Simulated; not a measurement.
**Structures of HgS: which is lowest?**

Plane-wave DFT with scalar-relativistic PAW potentials, cutoff 420 eV, Γ-centred meshes chosen by cell and gap, Gaussian smearing with energies taken to zero width. Every cell was relaxed (cell and atoms) in a run of its own, within the symmetry of its start. Functional: PBEsol.

Relaxed structures (starts from databases or built by putting these elements on another compound's sites):
A. P3_221, 6 atoms in the computed cell, a = 4.139 Å, c = 9.408 Å; sites (symmetry × multiplicity) Hg .2. × 3, S .2. × 3; start: database
B. P6_3mc, 4 atoms in the computed cell, a = 4.157 Å, c = 6.779 Å; sites (symmetry × multiplicity) Hg 3m. × 2, S 3m. × 2; start: database
C. Fm-3m, 2 atoms in the computed cell, a = 5.452 Å; sites (symmetry × multiplicity) Hg m-3m × 4, S m-3m × 4; start: database
D. F-43m, 2 atoms in the computed cell, a = 5.876 Å; sites (symmetry × multiplicity) Hg -43m × 4, S -43m × 4; start: database

Problem. Rank them by energy. Could pressure change the order?

Solution.
| structure | group | E − E(lowest) (meV/atom) | V (Å³/atom) | gap on mesh (eV) |
| --- | --- | --- | --- | --- |
| D | F-43m | 0.0 | 25.36 | 0.00 |
| B | P6_3mc | 2.4 | 25.36 | 0.00 |
| A | P3_221 | 7.7 | 23.26 | 1.23 |
| C | Fm-3m | 121 | 20.26 | 0.00 |

D and B are level within the 5 meV/atom that separate runs leave open. A is denser by 2.10 Å³/atom, so pressure favours it: ΔE/ΔV, with ΔE in eV and 1 eV/Å³ = 160.2 GPa, gives about 0.6 GPa for equal enthalpy if both cells were rigid, a rough figure since the two compress differently. Other structures may lie lower than all of these, and vibrations aren't counted.

Spin-orbit coupling is left out, which matters for the bands of heavy elements.

Cost: 4 timed runs behind this (PBEsol cell relaxation; inputs of 2 to 6 atoms) took 12 s to 1.8 min of wall time each, on 1 to 4 threads of various AMD EPYC, Arm Neoverse and Intel Xeon processors. Launch command of the longest: `dft run input.yaml --threads 1 --pin off --max-ram 2560MiB --backend cpu --events-out ev --progress --plain --runs-dir out`. The hosts were shared with other jobs. The program was a development build.
